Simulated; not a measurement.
# B$_{2}$O$_{3}$: computed properties

All numbers below come from DFT r2SCAN, scalar-relativistic, plane waves, PAW.

Plane waves to 500 eV, a k mesh through Γ of 6×6×6 on the computed 10-atom cell and Gaussian smearing (0.02 eV); no spin polarisation.

The structure is relaxed at this level of theory with its symmetry kept. Whether it is the stable form of this composition wasn't checked.

```
B O
1.0
     3.90426   -2.30830    0.00000
     3.90426    2.30830    0.00000
     0.00000    0.00000    4.13221
B O
4 6
Cartesian
  6.5199 -0.7348 2.3463
  1.2887 0.7348 0.2802
  6.5199 0.7348 0.2802
  1.2887 -0.7348 2.3463
  3.9043 1.1752 2.0670
  3.9043 -1.1752 0.0009
  1.6325 0.6021 1.7288
  6.1760 -0.6021 3.7949
  1.6325 -0.6021 3.7949
  6.1760 0.6021 1.7288
```

```json
{"Space group": "Cmc2_1 (No. 36)", "Volume per atom": "50.3 bohr³", "Formation energy from the elements' standard states (uncorrected)": "-2.533 eV/atom", "Generalised Kohn–Sham band gap": "9.36 eV, indirect from (-0.109, 0.109, 0.370) to Γ", "Löwdin character of the top 1 eV of the valence band": "O 2p 95 %", "Löwdin character of the lowest 1 eV of the conduction band": "B 2p 58 %, O 2s 17 %, B 2s 9 %, unprojected 10 %", "Electron masses at the edge by Cartesian direction of the standard setting (m_e; degenerate bands sorted by energy; no spin-orbit coupling)": "x: 0.90; y: 0.58; z: 0.47", "Hole masses at the edge by Cartesian direction of the standard setting (m_e; degenerate bands sorted by energy; no spin-orbit coupling)": "x: 2.1; y: 3.4; z: 2.3", "Bulk modulus": "172 GPa", "Its pressure derivative": "1.6", "Bader charges (e)": "B (4 in the cell) 2.45, O (2 in the cell) -1.64, O (4 in the cell) -1.63"}
```

Cost: 8 runs of about 22 core-minutes in all, on Arm Neoverse V2 (shared hosts).